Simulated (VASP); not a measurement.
Crystal: CaGe2Pd2.

```
Ca Ge Pd
1.0
    -2.15458    2.15458    5.05605
     2.15458   -2.15458    5.05605
     2.15458    2.15458   -5.05605
Ca Ge Pd
1 2 2
Direct
  0.00000 0.00000 0.00000
  0.37621 0.37621 0.00000
  0.62379 0.62379 0.00000
  0.75000 0.25000 0.50000
  0.25000 0.75000 0.50000
```

The cell is a database's computed one.

| Item | Value |
| --- | --- |
| Program | VASP 6.6.1 |
| Task | relaxation of cell and atoms |
| Functional | RPBE |
| Potentials or basis | VASP PAW PBE potentials, release 64 (Ca_sv, Ge_d, Pd) |
| Cutoff | 600 eV |
| k mesh | 12 × 12 × 12 |
| Occupations | methfessel-paxton, width 0.1 eV |
| Spin | no spin polarisation |

At the start: pressure 5.5 GPa; volume 18.78 Å³/atom.

Question: Where does the relaxation end?

Answer: Over 14 steps the energy falls by 18.3 meV/atom and the volume is 19.93 Å³/atom (+6.1 %); space group I4/mmm (No. 139, to 0.05 Å).

Step by step:
```csv
step,energy change (eV),largest force (eV/Å),pressure (GPa),volume (Å³)
1,0.0000,0.1415,5.50,93.89
2,-0.0488,0.3927,-2.94,102.92
3,-0.0861,0.2034,0.01,99.15
4,-0.0860,0.1972,0.14,99.04
5,-0.0887,0.0990,0.12,99.23
6,-0.0897,0.0061,0.09,99.44
7,-0.0904,0.0058,-0.13,99.67
8,-0.0905,0.0123,-0.21,99.81
9,-0.0905,0.0246,-0.38,100.07
10,-0.0906,0.0171,-0.26,99.92
11,-0.0910,0.0105,-0.14,99.79
12,-0.0912,0.0061,-0.06,99.71
13,-0.0912,0.0033,0.13,99.53
14,-0.0913,0.0025,-0.01,99.63
```

Final structure:
```xyz
5
Lattice="-2.2078 2.2078 5.1098 2.2078 -2.2078 5.1098 2.2078 2.2078 -5.1098" Properties=species:S:1:pos:R:3 pbc="T T T"
Ca    0.0000    0.0000    0.0000
Ge    0.0000    0.0000    3.8232
Ge    0.0000    0.0000    6.3964
Pd    0.0000    2.2078    2.5549
Pd    2.2078    0.0000    2.5549
```

Caveat: the PAW data sets were made with another functional, which shifts forces and pressure a little.

Timing: the RPBE cell relaxation behind this (5 atoms in its input) took 35 min of wall time on 2 MPI ranks of Intel Xeon 6975P-C (Granite Rapids). Launch command: `mpirun -np 2 vasp_std > vasp.out`. The host was shared with other jobs, which can slow a run.
